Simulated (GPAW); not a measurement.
Here is a GPAW 26.7.0 calculation.

The input run.py:

```python
from ase import Atoms
from ase.calculators.mixing import SumCalculator
from ase.filters import FrechetCellFilter
from ase.io import write
from ase.optimize import BFGS
from dftd4.ase import DFTD4
from gpaw import GPAW, PW, setup_paths

setup_paths.insert(0, '.')

atoms = Atoms(['Se', 'Se', 'Ti'],
              cell=[[3.536, 0.0, 0.0],
                    [-1.768, 3.0622658278, 0.0],
                    [0.0, 0.0, 6.004]],
              scaled_positions=[[0.6666666667, 0.3333333333, 0.7448],
                                [0.3333333333, 0.6666666667, 0.2552],
                                [0.0, 0.0, 0.0]],
              pbc=True)

calc = GPAW(mode=PW(600),
            xc='GGA_X_OPTX+GGA_C_LYP',
            kpts={'size': (6, 6, 3), 'gamma': True},
            occupations={'name': 'fermi-dirac', 'width': 0.05},
            nbands=24,
            convergence={'density': 1e-05, 'energy': 1e-05},
            eigensolver='davidson',
            maxiter=150,
            txt='gpaw.txt')
atoms.calc = SumCalculator([calc, DFTD4(method='olyp')])
opt = BFGS(FrechetCellFilter(atoms), trajectory='relax.traj', logfile='-')
done = opt.run(fmax=0.05, steps=100)
calc.write('gs.gpw')
write('result.traj', atoms)
print('Converged:', done)
print('Cell:', atoms.cell.cellpar().round(4))
print('Volume:', round(atoms.get_volume(), 4))
print(atoms.get_scaled_positions().round(5))
```

Potentials or basis: PAW data sets generated in the run's folder for this functional, pw.

Run with:

```sh
$ gpaw-setup -f GGA_X_OPTX+GGA_C_LYP Se Ti
$ OMP_NUM_THREADS=1 python run.py
```

Task: Predict the band gap on the k mesh.

Result: None (metal or under the smearing width).

Task: What does it give for the relaxed cell?

Result: a = 3.451 Å, b = 3.451 Å, c = 5.852 Å, α = 90.00°, β = 90.00°, γ = 120.00°.

Task: Predict the relaxed volume.

Result: 20.12 Å³/atom.

Task: What does it give for the space group after relaxing (to 0.05 Å)?

Result: P-3m1 (No. 164).

Forces in eV/Å, atoms in the order of the input:
```
Se   0.000  0.000 -0.011
Se   0.000  0.000  0.011
Ti   0.000  0.000  0.000
```

Caveat: the real-space grid changes only in steps as the cell moves.

Time and hardware: the OLYP+D4 cell relaxation behind this (3 atoms in its input) took 2 min of wall time on one thread of Intel Xeon Platinum 8488C (Sapphire Rapids). The host was shared with other jobs, which can slow a run.
